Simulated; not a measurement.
The system is Au2S.

```
Au S
1.0
     5.02057    0.00000    0.00000
     0.00000    5.02057    0.00000
     0.00000    0.00000    5.02057
Au S
4 2
Direct
  0.75000 0.25000 0.75000
  0.75000 0.75000 0.25000
  0.25000 0.75000 0.75000
  0.25000 0.25000 0.25000
  0.50000 0.50000 0.50000
  0.00000 0.00000 0.00000
```

- Program: an electronic-structure code
- Task: single point
- Functional: PBE
- Potentials or basis: built-in PAW
- Cutoff: 420 eV (not typed: the program's choice for these potentials)
- k mesh: 6 × 6 × 6
- Occupations: fermi-dirac, width 0.05 eV
- Spin: no spin polarisation

On this cell: pressure 19.4 GPa; largest force zero by symmetry; band gap on the k mesh 1.38 eV, direct.

The same run follows on a disturbed copy (atoms moved at random, drawn with an rms of 0.05 Å):

```
CELL_PARAMETERS angstrom
5.02057 0.00000 0.00000
0.00000 5.02057 0.00000
0.00000 0.00000 5.02057
ATOMIC_POSITIONS crystal
Au 0.75073 0.25841 0.74851
Au 0.74527 0.74332 0.25831
Au 0.24320 0.74762 0.75654
Au 0.25301 0.25140 0.24971
S 0.50332 0.49840 0.49417
S 0.99649 0.00491 0.99717
```

**Question.** What changes?

**Answer.** The energy moves by +24.6 meV/atom; pressure 19.9 GPa; largest force 2.635 eV/Å; band gap on the k mesh 1.35 eV, direct.

Forces in eV/Å, atoms in the order of the input:
```
Au   0.181 -0.256  0.196
Au   1.428  1.617 -1.513
Au   0.667 -0.629 -0.740
Au  -0.383 -0.421 -0.405
S   -1.484  0.098  1.498
S   -0.408 -0.409  0.964
```

Stress tensor (GPa, compression positive):
```
19.88  0.94  1.14
 0.94 19.94 -1.73
 1.14 -1.73 19.75
```

Caveats: spin-orbit coupling is left out, which moves the levels of the heavy elements; so large a pressure means that the cell lies far from this level's equilibrium, or that cutoff or potentials fall short (some runs).

A k mesh can miss the band edges.

Of two timed runs behind this (PBE single point; inputs of 6 atoms), the shorter took 4 s of wall time and the longer 36 s, on 2 threads of Arm Neoverse V2. Launch command: `dft run input.yaml --threads 2 --pin off --max-ram 5120MiB --backend cpu --events-out ev --progress --plain --runs-dir out`. The hosts were shared, so the times are rough. The program was a development build.
